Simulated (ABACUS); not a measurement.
# LaTe (Fm-3m) in ABACUS: a series of runs

The runs below take LaTe through equation of state, with PBE.

Everything below comes from runs of ABACUS 3.10.1. Logs are shortened: lines on timing, memory, paths and dates and some standing lists are left out, and cuts for length are marked.

## Step 1: Starting point

The structure is cubic, space group Fm-3m (No. 225). Conventional cell: a = 6.436 Å, b = 6.436 Å, c = 6.436 Å, α = 90.00°, β = 90.00°, γ = 90.00°. La (site symmetry m-3m) has 6 Te at 3.22 Å as nearest neighbours. Te (site symmetry m-3m) is surrounded by 6 La at 3.22 Å.

## Step 2: Equation of state, PBE, 31.32 Å³/atom (volume scaled by 0.94)

INPUT reads:

```
INPUT_PARAMETERS
suffix              LaTe
calculation         scf
basis_type          lcao
pseudo_dir          ./
orbital_dir         ./
symmetry            1
dft_functional      pbe
ecutwfc             111
pseudo_rcut         10
nspin               1
nbands              18
ks_solver           genelpa
smearing_method     fd
smearing_sigma      0.00367493
scf_thr             1e-07
scf_nmax            100
mixing_type         broyden
mixing_beta         0.7
cal_force           1
cal_stress          1
out_mul             1
```

STRU reads:

```
ATOMIC_SPECIES
La 138.9055 La.upf
Te 127.6000 Te.upf

NUMERICAL_ORBITAL
La_confined-atom_8au_2s1p1d.orb
Te_confined-atom_8au_1s1p1d.orb

LATTICE_CONSTANT
1.8897261246

LATTICE_VECTORS
0.0000000000 3.1523080978 3.1523080978
3.1523080978 0.0000000000 3.1523080978
3.1523080978 3.1523080978 0.0000000000

ATOMIC_POSITIONS
Direct

La
0.0
1
0.0000000000 0.0000000000 0.0000000000 1 1 1

Te
0.0
1
0.5000000000 0.5000000000 0.5000000000 1 1 1
```

KPT reads:

```
K_POINTS
0
Gamma
7 7 7 0 0 0
```

Potentials or basis: PseudoDojo NC SR 0.4.1 PBE standard, SZ LCAO (the cutoffs set its grid).

The run is started by

```console
OMP_NUM_THREADS=1 mpirun -np 4 abacus > log
```

running log:

```text
ABACUS v3.10.1

               Atomic-orbital Based Ab-initio Computation at UStc

 ------------------------------------------------------------------------------------

 READING GENERAL INFORMATION
                           global_out_dir = OUT.LaTe/
                           global_in_card = INPUT
                               pseudo_dir = ./
                              orbital_dir = ./
                                    DSIZE = 4
                                    GSIZE = 1

 READING UNITCELL INFORMATION
                                    ntype = 2
                  lattice constant (Bohr) = 1.88973
              lattice constant (Angstrom) = 1

 READING ATOM TYPE 1
                               atom label = La
                      L=0, number of zeta = 2
                      L=1, number of zeta = 1
                      L=2, number of zeta = 1
             number of atom for this type = 1

 READING ATOM TYPE 2
                               atom label = Te
                      L=0, number of zeta = 1
                      L=1, number of zeta = 1
                      L=2, number of zeta = 1
             number of atom for this type = 1

                        TOTAL ATOM NUMBER = 2
DIRECT COORDINATES
    atom                   x                   y                   z     mag                  vx                  vy                  vz
taud_La1            0.0000000000        0.0000000000        0.0000000000  0.0000        0.0000000000        0.0000000000        0.0000000000
taud_Te1            0.5000000000        0.5000000000        0.5000000000  0.0000        0.0000000000        0.0000000000        0.0000000000

                          Volume (Bohr^3) = 422.778
                             Volume (A^3) = 62.6492

 Lattice vectors: (Cartesian coordinate: in unit of a_0)
                   +0            +3.15231            +3.15231
             +3.15231                  +0            +3.15231
             +3.15231            +3.15231                  +0
 Reciprocal vectors: (Cartesian coordinate: in unit of 2 pi/a_0)
            -0.158614           +0.158614           +0.158614
            +0.158614           -0.158614           +0.158614
            +0.158614           +0.158614           -0.158614
 The esolver type has been set to : ksdft_lcao

                PAO radial cut off (Bohr) = 10

 Read in pseudopotential file is La.upf
                     pseudopotential type = NC
          exchange-correlation functional = PBE
                 nonlocal core correction = 1
                        valence electrons = 11
                                     lmax = 3
                           number of zeta = 4
                     number of projectors = 8
                           L of projector = 0
                           L of projector = 0
                           L of projector = 1
                           L of projector = 1
                           L of projector = 2
                           L of projector = 2
                           L of projector = 3
                           L of projector = 3
                PAO radial cut off (Bohr) = 10

 Read in pseudopotential file is Te.upf
                     pseudopotential type = NC
          exchange-correlation functional = PBE
                 nonlocal core correction = 1
                        valence electrons = 16
                                     lmax = 2
                           number of zeta = 3
                     number of projectors = 6
                           L of projector = 0
                           L of projector = 0
                           L of projector = 1
                           L of projector = 1
                           L of projector = 2
                           L of projector = 2
     initial pseudo atomic orbital number = 19

 SETUP THE ELECTRONS NUMBER
            electron number of element La = 11
      total electron number of element La = 11
            electron number of element Te = 16
      total electron number of element Te = 16
            AUTOSET number of electrons:  = 27
                           occupied bands = 14
                                   NLOCAL = 19
                                   NBANDS = 18
                                   NBANDS = 18
                                   NLOCAL = 19

%%%%%%%%%%%%%%%%%%%%%%%%%%%%%%%%%%%%%%%%%%%%%%%%%%%%%%%%%%%%%%%%%%%%%%%%%%%%%%%%%%%%%%%%%%%%%%%%%%%%%%%%%%
 Warning: the number of valence electrons in pseudopotential > 3 for La: [Xe] 5d1 6s2
 Warning: the number of valence electrons in pseudopotential > 6 for Te: [Kr] 4d10 5s2 5p4
 Pseudopotentials with additional electrons can yield (more) accurate outcomes, but may be less efficient.
 If you're confident that your chosen pseudopotential is appropriate, you can safely ignore this warning.
%%%%%%%%%%%%%%%%%%%%%%%%%%%%%%%%%%%%%%%%%%%%%%%%%%%%%%%%%%%%%%%%%%%%%%%%%%%%%%%%%%%%%%%%%%%%%%%%%%%%%%%%%%

[... 85 lines left out ...]
[... 12 lines left out ...]
      19 -0.42857143  0.42857143  0.14285714  0.0700      74
      20 -0.28571429  0.42857143  0.28571429  0.0700      75

                               nkstot now = 20
[... K-POINTS DIRECT COORDINATES: 20 rows ...]

           k-point number in this process = 20
       minimum distributed K point number = 20
[... stars of the k points ...]

[... K-POINTS CARTESIAN COORDINATES: 20 rows ...]

[... K-POINTS DIRECT COORDINATES: 20 rows ...]

 SETUP PLANE WAVES FOR WAVE FUNCTIONS
     energy cutoff for wavefunc (unit:Ry) = 111
              fft grid for wave functions = [ 60, 60, 60 ]
                    number of plane waves = 10177
                         number of sticks = 625

 PARALLEL PW FOR WAVE FUNCTIONS
     PROC   COLUMNS(POT)             PW
        1            156           2544
        2            156           2544
        3            156           2544
        4            157           2545
 --------------- sum -------------------
        4            625          10177

 SET NONLOCAL PSEUDOPOTENTIAL PROJECTORS
 SET NONLOCAL PSEUDOPOTENTIAL PROJECTORS
 max number of nonlocal projetors among all species is 8

 -------------------------------------------
 SELF-CONSISTENT
 -------------------------------------------

 SETUP SEARCHING RADIUS FOR PROGRAM TO SEARCH ADJACENT ATOMS
                  longest orb rcut (Bohr) = 8
   longest nonlocal projector rcut (Bohr) = 2.3
                     search radius (Bohr) = 20.6
              searching radius is (Bohr)) = 20.6
         searching radius unit is (Bohr)) = 1.89
                         PeriodicBoundary = 1
                        Radius(unit:lat0) = 10.9
                                   glayer = [ 4, 4, 4 ]
                             glayer_minus = [ 3, 3, 3 ]

Find the coordinate range of the input atom(unit:lat0).
                                  min_tau = [ -18.9, -18.9, -18.9 ]
                                  max_tau = [ 22.1, 22.1, 22.1 ]
                                BoxNumber = [ 7, 7, 7 ]

 SETUP EXTENDED REAL SPACE GRID FOR GRID INTEGRATION
                          real space grid = [ 60, 60, 60 ]
                 big cell numbers in grid = [ 20, 20, 20 ]
             meshcell numbers in big cell = [ 3, 3, 3 ]
                        extended fft grid = [ 24, 24, 24 ]
                dimension of extened grid = [ 69, 69, 69 ]
                            UnitCellTotal = 125
              Atom number in sub-FFT-grid = 2
    Local orbitals number in sub-FFT-grid = 19
                                ParaV.nnr = 4650
                                 init_chg = atomic

 LCAO ALGORITHM --------------- ION=   1  ELEC=   1--------------------------------

 Density error is 0.0307021095053
----------------------------------------------------------
     Energy           Rydberg                 eV
----------------------------------------------------------
 E_KohnSham     -280.0368988456      -3810.0974745492
 E_Harris       -278.9984405677      -3795.9685248353
 E_Fermi        0.9846999504         13.3975301459
----------------------------------------------------------
[... 69 lines left out ...]
 Density error is 3.58754436106e-09
----------------------------------------------------------
     Energy           Rydberg                 eV
----------------------------------------------------------
 E_KohnSham     -280.0365964481      -3810.0933602208
 E_KS(sigma->0) -280.0362426699      -3810.0885468211
 E_Harris       -280.0365966353      -3810.0933627682
 E_band         -17.3499562492       -236.0582650395
 E_one_elec     -98.4691029158       -1339.7408766033
 E_Hartree      62.0685292397        844.4856641394
 E_xc           -66.3582173223       -902.8498647059
 E_Ewald        -177.2770978932      -2411.9786562515
 E_entropy(-TS) -0.0007075565        -0.0096267995
 E_descf        0.0000000000         0.0000000000
 E_exx          0.0000000000         0.0000000000
 E_Fermi        1.0000716494         13.6066728406
----------------------------------------------------------

 charge density convergence is achieved
 final etot is -3810.0933602 eV
 EFERMI = 13.606672841 eV

 STATE ENERGY(eV) AND OCCUPATIONS    NSPIN == 1
 1/20 kpoint (Cartesian) = 0.0000 0.0000 0.0000 (2097 pws)
       1       -24.0356     0.00583090
       2       -24.0356     0.00583090
       3       -24.0039     0.00583090
       4       -24.0039     0.00583090
       5       -24.0039     0.00583090
       6       -20.3712     0.00583090
[... 98 lines left out ...]
       5       -24.0030       0.139942
       6       -20.3511       0.139942
[... 10 lines left out ...]
      17        15.6607    2.01719e-19
      18        16.4434    3.20985e-26

[... levels at 14 further k points ...]

 correction force for each atom along direction 1 is 4.70631e-14
 correction force for each atom along direction 2 is 1.38889e-14
 correction force for each atom along direction 3 is -2.45544e-14
------------------------------------------------------------------------------------------
 TOTAL-FORCE (eV/Angstrom)
------------------------------------------------------------------------------------------
                       La1         0.0000000000         0.0000000000         0.0000000000
                       Te1         0.0000000000         0.0000000000         0.0000000000
------------------------------------------------------------------------------------------

----------------------------------------------------------------
 TOTAL-STRESS (KBAR)
----------------------------------------------------------------
        91.1069603327        -0.0000000000        -0.0000000000
        -0.0000000000        91.1069603327        -0.0000000000
        -0.0000000000         0.0000000000        91.1069603327
----------------------------------------------------------------
 TOTAL-PRESSURE: 91.106960 KBAR

 --------------------------------------------
 !FINAL_ETOT_IS -3810.0933602208374396 eV
 --------------------------------------------
```

Wall time 3.8 s (4 MPI ranks of Intel Xeon Platinum 8375C at 2.90GHz (Ice Lake), shared host); peak memory 0.4 GiB.

The run converged, but some of its settings lie outside the range that counts as converged, so its numbers aren't taken as properties of the crystal.

Results:

- Free energy: -3810.0934 eV
- Pressure: 9.1 GPa
- Band gap on the k mesh: none (metal or under the smearing width)
- Mulliken charges: La +0.48; Te -0.48 e

Caveat: the atomic orbitals were generated for these runs and aren't a published set; Mulliken charges move with the basis; the basis of atomic orbitals isn't converged, which shifts pressures, moduli and gaps.

## Step 3: Equation of state, PBE, 31.99 Å³/atom (volume scaled by 0.96)

INPUT is that of step 2.

Changes to STRU since step 2:

```diff
@@ -12,5 +12,5 @@
 LATTICE_VECTORS
-0.0000000000 3.1523080978 3.1523080978
-3.1523080978 0.0000000000 3.1523080978
-3.1523080978 3.1523080978 0.0000000000
+0.0000000000 3.1745081821 3.1745081821
+3.1745081821 0.0000000000 3.1745081821
+3.1745081821 3.1745081821 0.0000000000
```

KPT is that of step 2.

Potentials or basis: PseudoDojo NC SR 0.4.1 PBE standard, SZ LCAO (the cutoffs set its grid).

The run is started by

```console
OMP_NUM_THREADS=1 mpirun -np 4 abacus > log
```

Wall time 3.4 s (4 MPI ranks of Intel Xeon Platinum 8375C at 2.90GHz (Ice Lake), shared host); peak memory 0.4 GiB.

These settings aren't checked as converged: the numbers below hold their error.

What came out:

```yaml
Free_energy: -3810.1604 eV
Pressure: 7.1 GPa
Band_gap_on_the_k_mesh: none (metal or under the smearing width)
Mulliken_charges: La +0.50; Te -0.50 e
```

Caveat: the atomic orbitals were generated for these runs and aren't a published set; Mulliken charges move with the basis; the basis of atomic orbitals isn't converged, which shifts pressures, moduli and gaps.

## Step 4: Equation of state, PBE, 32.66 Å³/atom (volume scaled by 0.98)

INPUT is that of step 3.

Changes to STRU since step 3:

```diff
@@ -12,5 +12,5 @@
 LATTICE_VECTORS
-0.0000000000 3.1745081821 3.1745081821
-3.1745081821 0.0000000000 3.1745081821
-3.1745081821 3.1745081821 0.0000000000
+0.0000000000 3.1964020338 3.1964020338
+3.1964020338 0.0000000000 3.1964020338
+3.1964020338 3.1964020338 0.0000000000
```

KPT is that of step 3.

The run is started by

```console
OMP_NUM_THREADS=1 mpirun -np 4 abacus > log
```

Wall time 3.6 s (4 MPI ranks of Intel Xeon Platinum 8375C at 2.90GHz (Ice Lake), shared host); peak memory 0.4 GiB.

These settings aren't checked as converged: the numbers below hold their error.

Results:

| Item | Value |
| --- | --- |
| Free energy | -3810.2117 eV |
| Pressure | 5.3 GPa |
| Band gap on the k mesh | none (metal or under the smearing width) |
| Mulliken charges | La +0.51; Te -0.51 e |

Caveat: the atomic orbitals were generated for these runs and aren't a published set; Mulliken charges move with the basis; the basis of atomic orbitals isn't converged, which shifts pressures, moduli and gaps.

## Step 5: Equation of state, PBE, 33.32 Å³/atom

INPUT is that of step 4.

Changes to STRU since step 4:

```diff
@@ -12,5 +12,5 @@
 LATTICE_VECTORS
-0.0000000000 3.1964020338 3.1964020338
-3.1964020338 0.0000000000 3.1964020338
-3.1964020338 3.1964020338 0.0000000000
+0.0000000000 3.2180000000 3.2180000000
+3.2180000000 0.0000000000 3.2180000000
+3.2180000000 3.2180000000 0.0000000000
```

KPT is that of step 4.

The run is started by

```console
OMP_NUM_THREADS=1 mpirun -np 4 abacus > log
```

Wall time 3.4 s (4 MPI ranks of Intel Xeon Platinum 8375C at 2.90GHz (Ice Lake), shared host); peak memory 0.4 GiB.

These settings aren't checked as converged: the numbers below hold their error.

What came out:

* Free energy: -3810.2488 eV
* Pressure: 3.6 GPa
* Band gap on the k mesh: none (metal or under the smearing width)
* Mulliken charges: La +0.53; Te -0.53 e

Caveat: the atomic orbitals were generated for these runs and aren't a published set; Mulliken charges move with the basis; the basis of atomic orbitals isn't converged, which shifts pressures, moduli and gaps.

## Step 6: Equation of state, PBE, 33.99 Å³/atom (volume scaled by 1.02)

INPUT is that of step 5.

Changes to STRU since step 5:

```diff
@@ -12,5 +12,5 @@
 LATTICE_VECTORS
-0.0000000000 3.2180000000 3.2180000000
-3.2180000000 0.0000000000 3.2180000000
-3.2180000000 3.2180000000 0.0000000000
+0.0000000000 3.2393118794 3.2393118794
+3.2393118794 0.0000000000 3.2393118794
+3.2393118794 3.2393118794 0.0000000000
```

KPT is that of step 5.

Potentials or basis: PseudoDojo NC SR 0.4.1 PBE standard, SZ LCAO (the cutoffs set its grid).

The run is started by

```console
OMP_NUM_THREADS=1 mpirun -np 4 abacus > log
```

Wall time 3.3 s (4 MPI ranks of Intel Xeon Platinum 8375C at 2.90GHz (Ice Lake), shared host); peak memory 0.4 GiB.

The run converged, but some of its settings lie outside the range that counts as converged, so its numbers aren't taken as properties of the crystal.

What came out:

| Quantity | Value |
| --- | --- |
| Free energy | -3810.2726 eV |
| Pressure | 2.2 GPa |
| Band gap on the k mesh | none (metal or under the smearing width) |
| Mulliken charges | La +0.54; Te -0.54 e |

Caveat: the atomic orbitals were generated for these runs and aren't a published set; Mulliken charges move with the basis; the basis of atomic orbitals isn't converged, which shifts pressures, moduli and gaps.

## Step 7: Equation of state, PBE, 34.66 Å³/atom (volume scaled by 1.04)

INPUT is that of step 6.

Changes to STRU since step 6:

```diff
@@ -12,5 +12,5 @@
 LATTICE_VECTORS
-0.0000000000 3.2393118794 3.2393118794
-3.2393118794 0.0000000000 3.2393118794
-3.2393118794 3.2393118794 0.0000000000
+0.0000000000 3.2603469615 3.2603469615
+3.2603469615 0.0000000000 3.2603469615
+3.2603469615 3.2603469615 0.0000000000
```

KPT is that of step 6.

The run is started by

```console
OMP_NUM_THREADS=1 mpirun -np 4 abacus > log
```

Run time: 3.2 s. Hardware: 4 MPI ranks of Intel Xeon Platinum 8375C at 2.90GHz (Ice Lake), shared host; peak memory 0.4 GiB.

These settings aren't checked as converged: the numbers below hold their error.

Results:

| Quantity | Value |
| --- | --- |
| Free energy | -3810.2851 eV |
| Pressure | 0.9 GPa |
| Band gap on the k mesh | none (metal or under the smearing width) |
| Mulliken charges | La +0.55; Te -0.55 e |

Caveat: the atomic orbitals were generated for these runs and aren't a published set; Mulliken charges move with the basis; the basis of atomic orbitals isn't converged, which shifts pressures, moduli and gaps.

## Step 8: Equation of state, PBE, 35.32 Å³/atom (volume scaled by 1.06)

INPUT is that of step 7.

Changes to STRU since step 7:

```diff
@@ -12,5 +12,5 @@
 LATTICE_VECTORS
-0.0000000000 3.2603469615 3.2603469615
-3.2603469615 0.0000000000 3.2603469615
-3.2603469615 3.2603469615 0.0000000000
+0.0000000000 3.2811140626 3.2811140626
+3.2811140626 0.0000000000 3.2811140626
+3.2811140626 3.2811140626 0.0000000000
```

KPT is that of step 7.

The run is started by

```console
OMP_NUM_THREADS=1 mpirun -np 4 abacus > log
```

Run time: 3.1 s. Hardware: 4 MPI ranks of Intel Xeon Platinum 8375C at 2.90GHz (Ice Lake), shared host; peak memory 0.4 GiB.

These settings aren't checked as converged: the numbers below hold their error.

Results:

```
Free energy            : -3810.2874 eV
Pressure               : -0.3 GPa
Band gap on the k mesh : none (metal or under the smearing width)
Mulliken charges       : La +0.57; Te -0.57 e
```

Caveat: the atomic orbitals were generated for these runs and aren't a published set; Mulliken charges move with the basis; the basis of atomic orbitals isn't converged, which shifts pressures, moduli and gaps.

## Step 9: Equation of state, PBE

Potentials or basis: PseudoDojo NC SR 0.4.1 PBE standard, SZ LCAO (the cutoffs set its grid).

No new run: the results of the series are fitted here.

The run converged, but some of its settings lie outside the range that counts as converged, so its numbers aren't taken as properties of the crystal.

What came out:

| Property | Result |
| --- | --- |
| Equilibrium volume | 35.13 Å³/atom |
| Bulk modulus | 61 GPa |
| Pressure derivative of the bulk modulus | 4.6 (rough: it moves with the points fitted) |

Caveat: the atomic orbitals were generated for these runs and aren't a published set; the basis of atomic orbitals isn't converged, which shifts pressures, moduli and gaps.
